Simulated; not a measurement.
# BaZn: pressure up to the limit of the methods

An exercise on one series of results from a longer session: the logs are not shown, and one member is left open.

Computed with an electronic-structure code (DFT, r2SCAN, PAW with the program's default frozen-core files, scalar-relativistic, unless a step's input says otherwise).

### The structure to begin with

Symmetry: Pm-3m, No. 221, cubic system. The conventional cell has a = 4.079 Å, b = 4.079 Å, c = 4.079 Å, α = 90.00°, β = 90.00°, γ = 90.00°. Ba (site symmetry m-3m) is surrounded by 8 Zn at 3.53 Å. Around Zn (site symmetry m-3m) lie 8 Ba at 3.53 Å.

Structure file:

```
CELL_PARAMETERS angstrom
4.07851 0.00000 0.00000
0.00000 4.07851 0.00000
0.00000 0.00000 4.07851
ATOMIC_POSITIONS crystal
Ba 0.00000 0.00000 0.00000
Zn 0.50000 0.50000 0.50000
```

Whether this phase is the stable one at these pressures isn't tested.

Atoms are numbered in the order of the input: Ba1, Zn2.

Set-up of the first run:

input.yaml reads:

```yaml
crystal:
  lattice:
    - [4.07851334, 0.0, 0.0]
    - [0.0, 4.07851334, 0.0]
    - [0.0, 0.0, 4.07851334]
  atoms:
    - { symbol: Ba, position: [0.0, 0.0, 0.0] }
    - { symbol: Zn, position: [0.5, 0.5, 0.5] }
kpoints:
  mp_grid: { grid: [9, 9, 9] }
scf:
  occupations: { method: fermi_dirac, width: 0.05 }
hamiltonian:
  xc: r2scan
  pseudopotentials: { kind: paw }
output:
  forces: true
  stress: true
relax:
  f_tol: 0.01
  max_steps: 30
```

Command:

```sh
$ dft run input.yaml --threads 1 --pin off --max-ram 2048MiB --backend cpu --events-out ev --progress --plain --runs-dir out
```

Steps of the session up to this table: Atoms relaxed at the given volume, PAW; Volume scaled by 1, PAW; Atoms relaxed at 0.9 of the volume, PAW; Volume scaled by 0.9, PAW; Atoms relaxed at 0.65 of the volume, PAW; Volume scaled by 0.65, PAW; Atoms relaxed at 0.55 of the volume, PAW; Volume scaled by 0.55, PAW.

One table of the session follows, with a row left open; its other results are not shown here.

```
method  volume over the first  volume (Å³/atom)  pressure (GPa)
   PAW                      1            33.922           -0.02
   PAW                    0.9                 ?               ?
   PAW                   0.65            22.049           22.87
   PAW                   0.55            18.657           44.48
```

Q: Estimate the row for PAW, 0.9 from the others.

**Answer.** volume (Å³/atom): 30.529; pressure (GPa): 2.97. In the column «volume (Å³/atom)» it lies between PAW, 0.65 (22.049) and PAW, 1 (33.922).

To keep in mind: Warnings in the runs' records: stress scf threshold loose, gradients without spin orbit.

Cost: 8 timed runs behind this (inputs of 2 atoms) took 5.2 to 11 s of wall time each (median 7.8 s), on one thread of Arm Neoverse V2. The hosts were shared, and the program was a development build.
